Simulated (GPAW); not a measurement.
# Sb (Pm-3m) in GPAW: settings compared

One crystal, Sb, is run at these levels: revTPSS, M06-L; tasks: band structure, equation of state.

Everything below comes from runs of GPAW 26.7.0. Logs are shortened: lines on timing, memory, paths and dates and some standing lists are left out, and cuts for length are marked. The log counts tension as positive stress, the text compression.

## Step 1: The structure

The structure is cubic, space group Pm-3m (No. 221). The conventional cell has a = 3.160 Å, b = 3.160 Å, c = 3.160 Å, α = 90.00°, β = 90.00°, γ = 90.00°. Sb (site symmetry m-3m) is surrounded by 6 Sb at 3.16 Å.

This isn't the form of Sb at room conditions, which is rhombohedral.

## Step 2: Band structure, revTPSS, spin-orbit coupling, no magnetisation

run.py reads:

```python
import numpy as np
from ase.dft.bandgap import bandgap
from ase.io import write
from ase.spacegroup import crystal
from ase.units import GPa
from gpaw import GPAW, PW
from gpaw.spinorbit import soc_eigenstates

# Sb 1a
atoms = crystal(['Sb'],
                basis=[[0.0, 0.0, 0.0]],
                spacegroup=221, setting=1,  # Pm-3m
                cellpar=[3.16, 3.16, 3.16, 90.0, 90.0, 90.0],
                primitive_cell=True)

calc = GPAW(mode=PW(600),
            xc='MGGA_X_REVTPSS+MGGA_C_REVTPSS',
            kpts={'size': (8, 8, 8), 'gamma': True},
            occupations={'name': 'fermi-dirac', 'width': 0.05},
            nbands=15,
            convergence={'density': 1e-05, 'energy': 1e-05},
            eigensolver='davidson',
            maxiter=150,
            txt='gpaw.txt')
atoms.calc = calc
energy = atoms.get_potential_energy()
forces = atoms.get_forces()
stress = atoms.get_stress()
calc.write('gs.gpw')
write('result.traj', atoms)
print(f'Energy: {energy:.6f} eV')
print('Forces (eV/A):')
print(forces.round(4))
print('Stress (GPa):', (stress / GPa).round(3))
print('Fermi level:', round(calc.get_fermi_level(), 4), 'eV')
print(f'Gap: {bandgap(calc)[0]:.4f} eV, direct: {bandgap(calc, direct=True)[0]:.4f} eV')

path = atoms.cell.bandpath('GXMGRX,MR', npoints=80, eps=1e-4)
bs_calc = calc.fixed_density(kpts=path, symmetry='off', nbands=25,
                             convergence={'bands': 'CBM+6.0', 'eigenstates': 1e-6}, txt='bands.txt')
bs = bs_calc.band_structure()
bs.write('bs.json')
print(f'Gap on the path: {bandgap(bs_calc)[0]:.4f} eV')

soc = soc_eigenstates(bs_calc, theta=90, phi=0, ignore_xc_potential=True)
np.savetxt('soc_bands.dat', soc.eigenvalues(), fmt='%.4f')
mesh = soc_eigenstates('gs.gpw', theta=90, phi=0, ignore_xc_potential=True)
np.savetxt('soc_mesh.dat', mesh.eigenvalues(), fmt='%.4f')
print('Fermi level with spin-orbit coupling:', round(mesh.fermi_level, 4), 'eV')
```

Potentials or basis: GPAW PAW data sets (gpaw-data 1.2.1), pw.

On the command line:

```console
$ OMP_NUM_THREADS=1 python run.py
```

gpaw.txt:

```text
__  _  _
 | _ |_)|_||  |
 |__||  | ||/\| - 26.7.0

Input parameters:
  mode=PW(ecut=600.0),
  convergence={'density': 1e-05, 'energy': 1e-05},
  eigensolver=Davidson(niter=2),
  kpts=MonkhorstPack(size=(8, 8, 8), gamma=True),
  maxiter=150,
  nbands=15,
  occupations=Occupations(name='fermi-dirac', width=0.05),
  xc=XC(name='MGGA_X_REVTPSS+MGGA_C_REVTPSS')

Diagonalizing LCAO Hamiltonian
Converting LCAO to pw mode
   .-------.
  /|       |
 * |       |
 | |       |
 | .-------.
 |/       /
 Sb------*

Atoms  # Å, Bohr magnetons
|   | symbol |        x |        y |        z |    initial magnetic moments |
|---|--------|----------|----------|----------|-----------------------------|
| 0 |     Sb | 0.000000 | 0.000000 | 0.000000 | ( 0.0000,  0.0000,  0.0000) |

Unit cell  # Å
| periodic |        x |        y |        z |  lengths |    angles |
|----------|----------|----------|----------|----------|-----------|
|      yes | 3.160000 | 0.000000 | 0.000000 | 3.160000 | 90.000000 |
|      yes | 0.000000 | 3.160000 | 0.000000 | 3.160000 | 90.000000 |
|      yes | 0.000000 | 0.000000 | 3.160000 | 3.160000 | 90.000000 |

Number of symmetries: 48
Symmetry operations  # r_c * U_cc + t_c -> r_c
|    | kind |            matrix            |
|----|------|------------------------------|
|  0 |  E   |  1, 0, 0,  0, 1, 0,  0, 0, 1 |
|  1 |  σ   |  1, 0, 0,  0, 1, 0,  0, 0,-1 |
|  2 |  σ   |  1, 0, 0,  0, 0, 1,  0, 1, 0 |
|  3 |  C4  |  1, 0, 0,  0, 0, 1,  0,-1, 0 |
|  4 |  C4  |  1, 0, 0,  0, 0,-1,  0, 1, 0 |
|  5 |  σ   |  1, 0, 0,  0, 0,-1,  0,-1, 0 |
|  6 |  σ   |  1, 0, 0,  0,-1, 0,  0, 0, 1 |
|  7 |  C2  |  1, 0, 0,  0,-1, 0,  0, 0,-1 |
|  8 |  σ   |  0, 1, 0,  1, 0, 0,  0, 0, 1 |
|  9 |  C2  |  0, 1, 0,  1, 0, 0,  0, 0,-1 |
| 10 |  C3  |  0, 1, 0,  0, 0, 1,  1, 0, 0 |
| 11 |  S6  |  0, 1, 0,  0, 0, 1, -1, 0, 0 |
| 12 |  S6  |  0, 1, 0,  0, 0,-1,  1, 0, 0 |
| 13 |  C3  |  0, 1, 0,  0, 0,-1, -1, 0, 0 |
| 14 |  C4  |  0, 1, 0, -1, 0, 0,  0, 0, 1 |
| 15 |  S4  |  0, 1, 0, -1, 0, 0,  0, 0,-1 |
| 16 |  C3  |  0, 0, 1,  1, 0, 0,  0, 1, 0 |
| 17 |  S6  |  0, 0, 1,  1, 0, 0,  0,-1, 0 |
| 18 |  σ   |  0, 0, 1,  0, 1, 0,  1, 0, 0 |
| 19 |  C4  |  0, 0, 1,  0, 1, 0, -1, 0, 0 |
| 20 |  C2  |  0, 0, 1,  0,-1, 0,  1, 0, 0 |
| 21 |  S4  |  0, 0, 1,  0,-1, 0, -1, 0, 0 |
| 22 |  S6  |  0, 0, 1, -1, 0, 0,  0, 1, 0 |
| 23 |  C3  |  0, 0, 1, -1, 0, 0,  0,-1, 0 |
| 24 |  S6  |  0, 0,-1,  1, 0, 0,  0, 1, 0 |
| 25 |  C3  |  0, 0,-1,  1, 0, 0,  0,-1, 0 |
| 26 |  C4  |  0, 0,-1,  0, 1, 0,  1, 0, 0 |
| 27 |  σ   |  0, 0,-1,  0, 1, 0, -1, 0, 0 |
| 28 |  S4  |  0, 0,-1,  0,-1, 0,  1, 0, 0 |
| 29 |  C2  |  0, 0,-1,  0,-1, 0, -1, 0, 0 |
| 30 |  C3  |  0, 0,-1, -1, 0, 0,  0, 1, 0 |
| 31 |  S6  |  0, 0,-1, -1, 0, 0,  0,-1, 0 |
| 32 |  C4  |  0,-1, 0,  1, 0, 0,  0, 0, 1 |
| 33 |  S4  |  0,-1, 0,  1, 0, 0,  0, 0,-1 |
| 34 |  S6  |  0,-1, 0,  0, 0, 1,  1, 0, 0 |
| 35 |  C3  |  0,-1, 0,  0, 0, 1, -1, 0, 0 |
| 36 |  C3  |  0,-1, 0,  0, 0,-1,  1, 0, 0 |
| 37 |  S6  |  0,-1, 0,  0, 0,-1, -1, 0, 0 |
| 38 |  σ   |  0,-1, 0, -1, 0, 0,  0, 0, 1 |
| 39 |  C2  |  0,-1, 0, -1, 0, 0,  0, 0,-1 |
| 40 |  σ   | -1, 0, 0,  0, 1, 0,  0, 0, 1 |
| 41 |  C2  | -1, 0, 0,  0, 1, 0,  0, 0,-1 |
| 42 |  C2  | -1, 0, 0,  0, 0, 1,  0, 1, 0 |
| 43 |  S4  | -1, 0, 0,  0, 0, 1,  0,-1, 0 |
| 44 |  S4  | -1, 0, 0,  0, 0,-1,  0, 1, 0 |
| 45 |  C2  | -1, 0, 0,  0, 0,-1,  0,-1, 0 |
| 46 |  C2  | -1, 0, 0,  0,-1, 0,  0, 0, 1 |
| 47 |  i   | -1, 0, 0,  0,-1, 0,  0, 0,-1 |

BZ-sampling:
  Number of BZ points: 512
  Number of IBZ points: 35

  Monkhorst-Pack size: [8, 8, 8]
  Monkhorst-Pack shift: [0.0625, 0.0625, 0.0625]

K-points  # in reciprocal-cell coordinates
|     |                                coordinates |     weight |
|-----|--------------------------------------------|------------|
|   0 | (  0.00000000,   0.00000000,   0.00000000) | 0.00195312 |
|   1 | (  0.12500000,   0.00000000,   0.00000000) | 0.01171875 |
|   2 | (  0.12500000,   0.12500000,   0.00000000) | 0.02343750 |
|   3 | (  0.12500000,   0.12500000,   0.12500000) | 0.01562500 |
|   4 | (  0.25000000,   0.00000000,   0.00000000) | 0.01171875 |
|   5 | (  0.25000000,   0.12500000,   0.00000000) | 0.04687500 |
|   6 | (  0.25000000,   0.12500000,   0.12500000) | 0.04687500 |
|   7 | (  0.25000000,   0.25000000,   0.00000000) | 0.02343750 |
|   8 | (  0.25000000,   0.25000000,   0.12500000) | 0.04687500 |
|   9 | (  0.25000000,   0.25000000,   0.25000000) | 0.01562500 |
| ... |                                            |            |
|  34 | (  0.50000000,   0.50000000,   0.50000000) | 0.00195312 |

Plane wave coefficients: 1074
Cutoff: 600.0 eV

Spin-components: 1 (collinear spins)
Bands:           15
Projectors:      6
Spin-degeneracy: 2
Datatype:        complex128

Parallelization:
  kpt:    1
  domain: 1
  band:   1

Density:
  Valence electrons: 15.0
  Components: 1
  Grid points: [18 18 18]
  Charge: 0.0  # |e|

Potential:
  Grid points: [18 18 18]

species:
  Sb:
    name:    Antimony
    Z:       51.0
    valence: 15
    core:    36
    charge:  0.0  # [|e|]
    compensation charges:
      type: gauss
      rc: 0.36  # [Å]
      lmax: 2
    cutoffs:
      filter: 2.23  # [Å]
      core: 2.23  # [Å]
    projectors
    | kind |    occ | energy [eV] | rcut [Å] |
    |------|--------|-------------|----------|
    |   5s |  2.000 |     -12.815 |    1.154 |
    |   5p |  3.000 |      -4.830 |    1.233 |
    |   4d | 10.000 |     -33.514 |    1.196 |
    |    s |        |      14.396 |    1.154 |
    |    p |        |      22.381 |    1.233 |
    |    d |        |      -6.303 |    1.196 |

    Using partial waves for Sb as LCAO basis

Reference energy: -176281.558248  # eV

eigensolver:
  Davidson
  Converge bands: occupied
  niter=2

density mixing:
  MSR1-Mixer
  Pratt-step length: 0.05
  Maximum mixing coefficient: 0.75
  Old densities: 10
  SVD Regularization: 0.005
  Good broyden scale: 1.0
  Trust region scale: 1.0
  Backstep threshold: 4.0
  History deletion threshold: 6.0
  Fourier metric: weight=20.0, sigma=0.015

occupation numbers:
  Fermi-Dirac:
    width: 0.0500  # eV

poisson solver:
  ecut: 4800.0  # eV

xc functional:
  name: MGGA_X_REVTPSS+MGGA_C_REVTPSS with 2 nearest neighbor stencil

convergence criteria:
- Maximum integral of absolute [dens]ity change: 1e-05 electrons / valence electron
- Maximum [total energy] change in last 3 cyles: 1e-05 eV / valence electron
- Maximum integral of absolute [eigenst]ate change: 4e-08 eV^2 / valence electron
maximum number of iterations: 150

SCF iterations
|iter     | |      energy | eigst |  dens |
|---------|-|-------------|-------|-------|
|iter:   1| |   56.746102 | +2.56 |       |
|iter:   2| |   18.758193 | +0.31 | -0.94 |
|iter:   3| |   18.049104 | -0.73 | -1.87 |
|iter:   4| |   18.063793 | -2.14 | -1.80 |
|iter:   5| |   18.062116 | -3.24 | -2.33 |
|iter:   6| |   18.060128 | -3.25 | -2.40 |
|iter:   7| |   18.062866 | -3.60 | -2.38 |
|iter:   8| |   18.062837 | -4.90 | -2.93 |
|iter:   9| |   18.062865c| -6.48 | -2.98 |
|iter:  10| |   18.062862c| -7.28 | -3.01 |
|iter:  11| |   18.062860c| -8.14c| -3.07 |
|iter:  12| |   18.062879c| -5.86 | -3.11 |
|iter:  13| |   18.062877c| -6.39 | -3.51 |
|iter:  14| |   18.062876c| -7.15 | -4.25 |
|iter:  15| |   18.062876c| -7.87c| -4.87 |
|iter:  16| |   18.062876c| -8.73c| -5.50c|

Converged in 16 steps
Energy contributions relative to reference atoms: (reference = -176281.558248)

Energy contributions:
  Kinetic:          -7.466377
  Coulomb:           5.811368
  Zero:              0.288616
  External:          0.000000
  Xc:               19.432905
  Entropy:          -0.007273
  Spinorbit:         0.000000
  ----------------------------
  Free energy:      18.059240
  Extrapolated:     18.062876

dipole moment: (-11.409622, -11.409622, -11.409622)  # |e|*Ang

Fermi level: 5.995
Eigenvalues  # (at kpt = [0.000, 0.000, 0.000])
| band index |      eig [eV] | occ [0-2] |
|------------|---------------|-----------|
|          0 |       -23.205 |     2.000 |
|          1 |       -23.205 |     2.000 |
|          2 |       -23.062 |     2.000 |
|          3 |       -23.062 |     2.000 |
|          4 |       -23.062 |     2.000 |
|          5 |        -6.010 |     2.000 |
|          6 |         9.176 |     0.000 |
|          7 |         9.176 |     0.000 |
|          8 |         9.176 |     0.000 |
|          9 |        13.181 |     0.000 |
|         10 |        13.181 |     0.000 |
|         11 |        13.807 |     0.000 |
|         12 |        25.537 |     0.000 |
|         13 |        25.995 |     0.000 |
|         14 |        26.592 |     0.000 |

No gap
No difference between direct/indirect transitions

Forces  # eV/Ang
|        x |        y |        z |
|----------|----------|----------|
| -0.00000 | -0.00000 | -0.00000 |  # Sb   0

Stress tensor  # eV/Ang^3
|        x |        y |        z |
|----------|----------|----------|
| 0.028115 | 0.000000 | 0.000000 |
| 0.000000 | 0.028115 | 0.000000 |
| 0.000000 | 0.000000 | 0.028115 |

# Writing to gs.gpw (mode='')
```

Run time: 78 s. Hardware: 1 thread of Arm Neoverse V2, shared host; peak memory 0.31 GiB.

Results:

```
Free energy             : 18.0592 eV
Pressure                : -4.5 GPa
Band gap along the path : none (metal or under the smearing width)
```

Levels at the corners of the path, in eV from the Fermi level:
| point | band 12 | band 13 | band 14 | band 15 | band 16 | band 17 | band 18 | band 19 | band 20 | band 21 |
| --- | --- | --- | --- | --- | --- | --- | --- | --- | --- | --- |
| Γ | -12.00 | 2.52 | 2.52 | 3.51 | 3.51 | 3.51 | 3.51 | 7.19 | 7.19 | 7.19 |
| X | -9.71 | -5.26 | -5.26 | 4.64 | 4.64 | 5.47 | 5.47 | 9.49 | 9.49 | 10.35 |
| M | -7.33 | -3.51 | -3.51 | -3.06 | -3.06 | 2.26 | 2.26 | 6.93 | 6.93 | 13.22 |
| Γ | -12.00 | 2.52 | 2.52 | 3.51 | 3.51 | 3.51 | 3.51 | 7.19 | 7.19 | 7.19 |
| R | -4.70 | -1.99 | -1.98 | -1.18 | -1.18 | -1.18 | -1.18 | 4.96 | 4.96 | 4.96 |
| X | -9.71 | -5.26 | -5.26 | 4.64 | 4.64 | 5.47 | 5.47 | 9.49 | 9.49 | 10.35 |
| M | -7.33 | -3.51 | -3.51 | -3.06 | -3.06 | 2.26 | 2.26 | 6.93 | 6.93 | 13.22 |
| R | -4.70 | -1.99 | -1.98 | -1.18 | -1.18 | -1.18 | -1.18 | 4.96 | 4.96 | 4.96 |

Caveat: spin-orbit coupling was added after a scalar SCF, so levels and gaps hold it while energy, forces, pressure and moments don't; this program's spin-orbit splittings come out too wide for heavy elements; the PAW data sets were made with another functional, which shifts forces and pressure a little.

## Step 3: Equation of state, revTPSS

run.py reads:

```python
from ase.eos import EquationOfState
from ase.io import Trajectory
from ase.spacegroup import crystal
from ase.units import GPa
from gpaw import GPAW, PW

# Sb 1a
atoms = crystal(['Sb'],
                basis=[[0.0, 0.0, 0.0]],
                spacegroup=221, setting=1,  # Pm-3m
                cellpar=[3.16, 3.16, 3.16, 90.0, 90.0, 90.0],
                primitive_cell=True)

traj = Trajectory('eos.traj', 'w')
volumes, energies = [], []
for x in [0.94, 0.96, 0.98, 1.0, 1.02, 1.04, 1.06]:
    a = atoms.copy()
    a.set_cell(atoms.cell * x**(1 / 3), scale_atoms=True)
    calc = GPAW(mode=PW(600),
                xc='MGGA_X_REVTPSS+MGGA_C_REVTPSS',
                kpts={'size': (8, 8, 8), 'gamma': True},
                occupations={'name': 'fermi-dirac', 'width': 0.05},
                nbands=15,
                convergence={'density': 1e-05, 'energy': 1e-05},
                eigensolver='davidson',
                maxiter=150,
                txt=f'eos-{x:.2f}.txt')
    a.calc = calc
    energies.append(a.get_potential_energy(force_consistent=True))
    volumes.append(a.get_volume())
    p = -a.get_stress()[:3].mean() / GPa
    calc.write(f'eos-{x:.2f}.gpw')
    traj.write(a)
    print(f'{x:.2f} {volumes[-1]:10.4f} A^3 {energies[-1]:14.6f} eV {p:9.3f} GPa', flush=True)

v0, e0, B = EquationOfState(volumes, energies, eos='birchmurnaghan').fit()
print(f'V0 = {v0:.4f} A^3, E0 = {e0:.6f} eV, B0 = {B / GPa:.2f} GPa')
```

Potentials or basis: GPAW PAW data sets (gpaw-data 1.2.1), pw.

On the command line:

```console
$ OMP_NUM_THREADS=1 python run.py
```

It took 3.4 min on 1 thread of Arm Neoverse V2, shared host; peak memory 0.64 GiB.

The run converged. Its results:

```
Equilibrium volume : 28.91 Å³/atom (rough: see the caveat)
Bulk modulus       : 63 GPa (rough)
```

Energy against volume, from the lowest point:
```
volume (Å³/atom)  energy (meV/atom)
          29.661               0.00
          30.292               8.29
          30.923              20.68
          31.554              36.69
          32.186              55.89
          32.817              78.18
          33.448             102.64
```

Caveat: the minimum lies near or beyond the end of the volumes run; the PAW data sets were made with another functional, which shifts forces and pressure a little.

## Step 4: Band structure, M06-L, spin-orbit coupling, no magnetisation

run.py reads:

```python
import numpy as np
from ase.dft.bandgap import bandgap
from ase.io import read, write
from ase.units import GPa
from gpaw import GPAW, PW
from gpaw.spinorbit import soc_eigenstates

atoms = read('Sb.xyz')

calc = GPAW(mode=PW(600),
            xc='M06-L',
            kpts={'size': (8, 8, 8), 'gamma': True},
            occupations={'name': 'fermi-dirac', 'width': 0.05},
            nbands=15,
            convergence={'density': 1e-05, 'energy': 1e-05},
            maxiter=150,
            txt='gpaw.txt')
atoms.calc = calc
energy = atoms.get_potential_energy()
forces = atoms.get_forces()
stress = atoms.get_stress()
calc.write('gs.gpw')
write('result.traj', atoms)
print(f'Energy: {energy:.6f} eV')
print('Forces (eV/A):')
print(forces.round(4))
print('Stress (GPa):', (stress / GPa).round(3))
print('Fermi level:', round(calc.get_fermi_level(), 4), 'eV')
print(f'Gap: {bandgap(calc)[0]:.4f} eV, direct: {bandgap(calc, direct=True)[0]:.4f} eV')

path = atoms.cell.bandpath('GXMGRX,MR', npoints=80, eps=1e-4)
bs_calc = calc.fixed_density(kpts=path, symmetry='off', nbands=25,
                             convergence={'bands': 'CBM+6.0', 'eigenstates': 1e-6}, txt='bands.txt')
bs = bs_calc.band_structure()
bs.write('bs.json')
print(f'Gap on the path: {bandgap(bs_calc)[0]:.4f} eV')

soc = soc_eigenstates(bs_calc, theta=0, phi=0, ignore_xc_potential=True)
np.savetxt('soc_bands.dat', soc.eigenvalues(), fmt='%.4f')
mesh = soc_eigenstates('gs.gpw', theta=0, phi=0, ignore_xc_potential=True)
np.savetxt('soc_mesh.dat', mesh.eigenvalues(), fmt='%.4f')
print('Fermi level with spin-orbit coupling:', round(mesh.fermi_level, 4), 'eV')
```

Sb.xyz reads:

```xyz
1
Lattice="3.1600000000 0.0000000000 0.0000000000 0.0000000000 3.1600000000 0.0000000000 0.0000000000 0.0000000000 3.1600000000" Properties=species:S:1:pos:R:3 pbc="T T T"
Sb     0.0000000000      0.0000000000      0.0000000000
```

On the command line:

```console
$ OMP_NUM_THREADS=1 python run.py
```

Run time: 92 s. Hardware: 1 thread of Arm Neoverse V2, shared host; peak memory 0.31 GiB.

It converged, with:

* Free energy: -14.3639 eV
* Pressure: -0.1 GPa
* Band gap along the path: none (metal or under the smearing width)

Levels at the corners of the path, in eV from the Fermi level:
```
point  band 13  band 14  band 15  band 16  band 17  band 18  band 19  band 20
    Γ     2.53     2.53     3.52     3.52     3.52     3.52     7.23     7.23
    X    -5.33    -5.33     4.68     4.68     5.52     5.52     9.50     9.50
    M    -3.55    -3.55    -3.09    -3.09     2.07     2.07     7.02     7.02
    Γ     2.53     2.53     3.52     3.52     3.52     3.52     7.23     7.23
    R    -2.04    -2.04    -1.23    -1.23    -1.23    -1.23     5.17     5.17
    X    -5.33    -5.33     4.68     4.68     5.52     5.52     9.50     9.50
    M    -3.55    -3.55    -3.09    -3.09     2.07     2.07     7.02     7.02
    R    -2.04    -2.04    -1.23    -1.23    -1.23    -1.23     5.17     5.17
```

Caveat: spin-orbit coupling was added after a scalar SCF, so levels and gaps hold it while energy, forces, pressure and moments don't; this program's spin-orbit splittings come out too wide for heavy elements; the PAW data sets were made with another functional, which shifts forces and pressure a little.

## Step 5: Summary

| task | level | spin | eigensolver | band path | band points | spin axis theta (degrees) | spin axis phi (degrees) | pressure (GPa) |
| --- | --- | --- | --- | --- | --- | --- | --- | --- |
| band structure | revTPSS | SOC, no magnetisation | davidson | GXMGRX,MR | 80 | 90 | 0 | -4.5 |
| equation of state | revTPSS | off | davidson | - | - | - | - | - |
| band structure | M06-L | SOC, no magnetisation | - | GXMGRX,MR | 80 | 0 | 0 | -0.1 |

Alike in all rows: potentials or basis GPAW PAW data sets (gpaw-data 1.2.1), pw; cell as given; k mesh 8 × 8 × 8; cutoff (eV) 600; smearing fermi-dirac 0.05 eV.

Caveats: the PAW data sets were made with another functional, which shifts forces and pressure a little; spin-orbit coupling was added after a scalar SCF, so levels and gaps hold it while energy, forces, pressure and moments don't (some runs); this program's spin-orbit splittings come out too wide for heavy elements (some runs); the minimum lies near or beyond the end of the volumes run (some runs).

Total energies depend on the potentials used, so only differences within one code and one set of settings carry meaning.
